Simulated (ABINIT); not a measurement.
LiO:

```
CELL_PARAMETERS angstrom
2.53812 0.00000 0.00000
0.00000 2.53812 0.00000
0.00000 0.00000 2.53812
ATOMIC_POSITIONS crystal
O 0.00000 0.00000 0.00000
Li 0.50000 0.50000 0.50000
```

The cell comes from a database or a generator and needn't be the stable form of this composition.

Base run:

| Quantity | Value |
| --- | --- |
| Program | ABINIT 10.8.3 (patched build) |
| Functional | BLYP |
| Potentials or basis | JTH PAW PBE v2.0 |
| Cutoff | 762 eV |
| k mesh | 10 × 10 × 10 |
| Occupations | fermi-dirac, width 0.05 eV |
| Spin | no spin polarisation |

Its results: band gap on the k mesh none (metal or under the smearing width); pressure -2.6 GPa.

**Question.** The run is repeated on the same cell with these changes: functional from BLYP to LDA. What comes out?

**Answer.** Band gap on the k mesh none (metal or under the smearing width); pressure -13.1 GPa.

LDA binds more tightly than BLYP, so the same cell stands under less pressure.

Caveats: the PAW data sets were made with another functional, which shifts forces and pressure a little; an odd number of electrons without spin polarisation forces a metal; a magnetic or distorted state may lie lower.

Wall times with 2 atoms in the input: LDA band structure, 8.4 s; BLYP band structure, 9.3 s. They ran on one thread of Intel Xeon 6975P-C (Granite Rapids). Launch command: `abinit run.abi > log 2>&1`. Each time covers all that its run computed. The hosts were shared, so the times are rough.
